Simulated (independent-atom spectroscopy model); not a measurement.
CoCN₂: X-ray fluorescence

Material: CoCN₂, density 3.915 g/cm³ (from a cell in the Crystallography Open Database). Simulated primary fluorescence of a thick homogeneous sample (Sherman equation, xraylib cascade cross sections); no secondary enhancement or detector response. Only a fixed set of main lines is modelled (Kα, Kβ; from Sc Lℓ, Lη, Lα, Lβ1-4,6,15, Lγ1-3; from Gd Mα and Mβ, which are rough), and Siegbahn partners within 80 eV are merged at their weighted mean. Lines under 1 keV or 0.3 % are left out.

Input settings:

```yaml
task: "xrf"
elements: ["Co", "C", "N"]
counts: [1, 1, 2]
density: 3.915   # g/cm^3
photon_energy: 30.0   # keV
incidence_angle: 90   # deg
take_off_angle: 30   # deg
```

Conditions: 30 keV photons, incidence 90°, take-off 30° from the surface.

| energy (keV) | assignment | relative intensity | depth (μm) |
| --- | --- | --- | --- |
| 6.925 | Co Kα1,2 | 100.0 | 29 |
| 7.649 | Co Kβ1,3 | 17.4 | 37 |

The depth is the 1/e sampling depth of each line in this geometry.

No peak is listed for C, N: its lines are not excited, lie outside the range or fall under the cut.
